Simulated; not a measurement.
## Equation of state of RbScS2 from a dense series

```yaml
crystal:
  lattice:
    - [1.91495, 1.10560, 7.55200]
    - [-1.91495, 1.10560, 7.55200]
    - [0.00000, -2.21119, 7.55200]
  atoms:
    - { symbol: Rb, position: [0.00000, 0.00000, 0.00000] }
    - { symbol: Sc, position: [0.50000, 0.50000, 0.50000] }
    - { symbol: S, position: [0.22811, 0.22811, 0.22811] }
    - { symbol: S, position: [0.77189, 0.77189, 0.77189] }
```

Atoms are numbered in the order listed.

The conventional cell has a = 3.830 Å, b = 3.830 Å, c = 22.656 Å, α = 90.00°, β = 90.00°, γ = 120.00°. Rb (atom 1) has 6 S at 3.25 Å as nearest neighbours. Around Sc (atom 2) lie 6 S at 2.61 Å. S (atom 3) is surrounded by 3 Sc at 2.61 Å.

Structure: COD 2020008, as refined from experiment and not relaxed.

These are results of DFT, PBEsol, all-electron LAPW, scalar-relativistic, not measurements.

Sampling and basis: a Γ-centred 9×9×9 k mesh, Fermi–Dirac smearing of 0.01 eV, basis error target 0.5 meV/atom, no spin polarisation.

The cell is scaled evenly. Fractional coordinates are held (clamped ions).

| V (Å³/atom) | P (GPa) |
| --- | --- |
| 22.544 | 2.78 |
| 23.024 | 1.32 |
| 23.504 | 0.01 |
| 23.743 | -0.60 |
| 23.983 | -1.17 |
| 24.223 | -1.71 |
| 24.463 | -2.23 |
| 25.422 | -4.04 |

(1) Fit a third-order Birch–Murnaghan curve to the pressures.

(2) Predict the pressure at the withheld volume, 24.943 Å³/atom.

Results:

(1) P = (3B0/2)(y^(7/2) − y^(5/2))[1 + (3/4)(B0′ − 4)(y − 1)] with y = (V0/V)^(2/3) fits within 0.01 GPa for V0 = 23.507 Å³/atom, B0 = 60.8 GPa and B0′ = 4.23.

(2) There y = 0.9613, so the fit gives -3.18 GPa; the run gave -3.18 GPa.

Cost: 9 timed runs behind this (inputs of 4 atoms) took 80 s to 1.7 min of wall time each (median 86 s), on one thread of AMD EPYC 7R43 (Zen 3) or Arm Neoverse V2. Launch command: `dft run input.yaml --threads 1 --pin off --max-ram 4096MiB --backend cpu --events-out ev --progress --plain --runs-dir out`. The hosts were shared with other jobs. The program was a development build.
